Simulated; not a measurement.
Computed properties of K₂SnBr₆ (P2_1/c)

All numbers come from a PAW code. Calculated for a static, non-magnetic cell.

K₂SnBr₆ (P2_1/c) from a database structure, relaxed with r2SCAN. The symmetry is P2_1/c (No. 14, monoclinic); conventional cell a = 7.448 Å, b = 7.726 Å, c = 12.858 Å, β = 124.9°, 33.72 Å³ an atom. K has 8 Br at 3.34–3.61 Å; Sn has 6 Br at 2.62–2.64 Å; Br has 1 Sn at 2.62 Å and 2 K at 3.36–3.38 Å; Br has 1 Sn at 2.64 Å and 3 K at 3.43–3.58 Å; Br has 1 Sn at 2.63 Å and 3 K at 3.34–3.61 Å.

Gaps on the r2SCAN cell, each the least over its mesh and the special points:

| level | k mesh | gap (eV) | kind | edges | least direct gap (eV) |
| --- | --- | --- | --- | --- | --- |
| PBE | 4×4×4 | 1.84 | indirect | E → Γ | 1.85 |
| PBE+SOC | 4×4×4 | 1.79 | direct | Γ | 1.79 |
| r2SCAN | 4×4×4 | 2.22 | indirect | E → Γ | 2.23 |
| HSE06 | 2×2×2 | 2.90 | indirect | E → Γ | 2.91 |
| PBE0 | 2×2×2 | 3.62 | indirect | E → Γ | 3.63 |

PBE: smearing of 0.02 eV; the others have fixed occupations.
Wave cutoffs: 420 eV, 500 eV (r2SCAN).

With HSE06 the valence top lies at E and the conduction bottom at Γ, 2.90 eV higher; the smallest vertical gap, at Γ, is 2.91 eV. Least and direct gap differ so little that the kind isn't settled. Spin-orbit coupling changes the PBE gap by -0.06 eV, to 1.79 eV.

r2SCAN covers 36 % of the step from PBE to HSE06. For gaps to 0.1 eV, spin-orbit coupling (up to 0.06 eV here) is at the margin. Direct and least gap lie within 0.04 eV at some levels, so the kind of gap isn't settled.

r2SCAN (ground state on 4×4×2): The electronic dielectric tensor ε∞ is 3.18, 3.17 and 3.18 along x, y and z. Born charges, averaged over directions: K +1.22, Sn +3.50, Br -1.02 to -0.97 e. The program notes that the ground state's band table doesn't vouch for all the bands that the response reads.

Only the levels marked +SOC include spin-orbit coupling.

The meshes of the hybrids are coarse, so their gaps aren't converged to the digits shown.

Cost: 8 timed runs behind this (inputs of 18 atoms) took 11 s to 2.7 min of wall time each (median 40 s), on one NVIDIA H100 GPU, with 4 threads of AMD EPYC 7R13 (Zen 3). For example: PBE relaxation, 11 s; r2SCAN single point, 37 s; PBE band structure, 38 s; r2SCAN relaxation, 42 s; HSE06 single point, 2.2 min; PBE0 single point, 2.3 min. This isn't a like-for-like benchmark. The hosts were shared, so the times are rough. The program was a development build.
